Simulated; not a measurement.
The crystal of YSi$_{2}$Ru$_{2}$ (I4/mmm), relaxed at this level, has 16.75 Å³/atom and no gap on the mesh:

```cif
data_structure
_symmetry_space_group_name_H-M 'I4/mmm'
_symmetry_Int_Tables_number 139
_cell_length_a 4.1787
_cell_length_b 4.1787
_cell_length_c 9.5925
_cell_angle_alpha 90.000
_cell_angle_beta 90.000
_cell_angle_gamma 90.000
_cell_volume 167.50
loop_
_atom_site_label
_atom_site_type_symbol
_atom_site_symmetry_multiplicity
_atom_site_Wyckoff_symbol
_atom_site_fract_x
_atom_site_fract_y
_atom_site_fract_z
_atom_site_occupancy
Y1 Y 2 a 0.00000 0.00000 0.00000 1
Si1 Si 4 e 0.00000 0.00000 0.36826 1
Ru1 Ru 4 d 0.00000 0.50000 0.25000 1
```

Cells of 10 atoms of this composition were thrown in at random at the volumes given and pushed apart as soft spheres, like charges further apart, which can already order a small cell. Each cell was relaxed without symmetry on coarser meshes and computed once more; the crystal stands on its own mesh of 12×12×12. All numbers below come from DFT PBE, scalar-relativistic, plane waves, PAW.

Cutoff 420 eV; k points 6×6×6 on the computed 10-atom cell (Γ-centred); Gaussian smearing, width 0.10 eV; no spin polarisation. Other cells take the settings in the table.

Problem. Where do the relaxations end?

Solution. One draw a row:

```tsv
start V/V(crystal)	E − E(crystal) (meV/atom)	final V/V(crystal)	gap on mesh (eV)	space group at 0.1 Å	k mesh	P (GPa)	largest force (eV/Å)
1.00	420	0.981	0.00	P1	6×6×7	0.1	0.07
1.00	302	0.986	0.00	P1	7×6×6	0.1	0.06
1.16	350	0.973	0.00	P1	6×6×6	0.0	0.04
```

Cost: 6 runs of about 8.4 core-minutes in all (earlier runs that led there not counted), on Intel Xeon 6975P-C (Granite Rapids) (shared hosts).